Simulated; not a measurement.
The system is TaN.

```
CELL_PARAMETERS angstrom
3.05000 0.00000 0.00000
-1.52500 2.64138 0.00000
0.00000 0.00000 4.94000
ATOMIC_POSITIONS crystal
Ta 0.33333 0.66667 0.00000
Ta 0.66667 0.33333 0.50000
N 0.33333 0.66667 0.38500
N 0.66667 0.33333 0.88500
```

| Item | Value |
| --- | --- |
| Program | unnamed code |
| Task | relaxation of cell and atoms |
| Functional | r2SCAN |
| Potentials or basis | built-in PAW |
| Cutoff | 500 eV (not typed: the program's choice for these potentials) |
| k mesh | 10 × 10 × 6 |
| Occupations | fermi-dirac, width 0.05 eV |
| Spin | no spin polarisation |
| Hubbard terms | Ta d U = 8 eV |

At the start: volume 9.95 Å³/atom.

Task: Where does the relaxation end?

Result: It ends after 13 steps and the volume is 13.52 Å³/atom (+35.9 %); space group P6_3mc (No. 186, to 0.05 Å).

The path:
| step | energy change (eV) | largest force (eV/Å) | volume (Å³) |
| --- | --- | --- | --- |
| 1 | 0.0000 | 2.3743 | 39.80 |
| 2 | -3.7145 | 1.6613 | 45.29 |
| 3 | -5.2222 | 1.4500 | 49.21 |
| 4 | -6.0216 | 1.1187 | 52.12 |
| 5 | -6.4404 | 0.1684 | 53.89 |
| 6 | -6.6117 | 0.3057 | 53.95 |
| 7 | -6.6206 | 0.0361 | 54.04 |
| 8 | -6.6211 | 0.0144 | 53.91 |
| 9 | -6.6211 | 0.0002 | 53.90 |
| 10 | -6.6738 | 0.0048 | 53.90 |
| 11 | -6.6756 | 0.0048 | 54.07 |
| 12 | -6.6756 | 0.0010 | 54.08 |
| 13 | -6.6757 | 0.0011 | 54.08 |

Final structure:
```xyz
4
Lattice="3.1656 0.0000 0.0000 -1.5828 2.7415 0.0000 0.0000 0.0000 6.2316" Properties=species:S:1:pos:R:3 pbc="T T T"
Ta    0.0000    1.8277    0.1945
Ta    1.5828    0.9138    3.3103
N     0.0000    1.8277    2.2047
N     1.5828    0.9138    5.3205
```

Caveat: the electronic state changed during the relaxation; the volume moved by over 15 %; the plane-wave basis is chosen anew once the cell has moved, so the energies of steps on either side of that aren't comparable; the PAW data sets come from PBE, with cores solved anew for the run's functional, which leaves a small shift of forces and pressure.

Cost: the r2SCAN+U cell relaxation behind this (4 atoms in its input) took 90 s of wall time on 2 threads of Arm Neoverse V2, with a peak memory of 0.58 GiB. Launch command: `dft run input.yaml --threads 2 --pin off --max-ram 5632MiB --backend cpu --events-out ev --progress --plain --runs-dir out`. The host was shared with other jobs. The program was a development build.
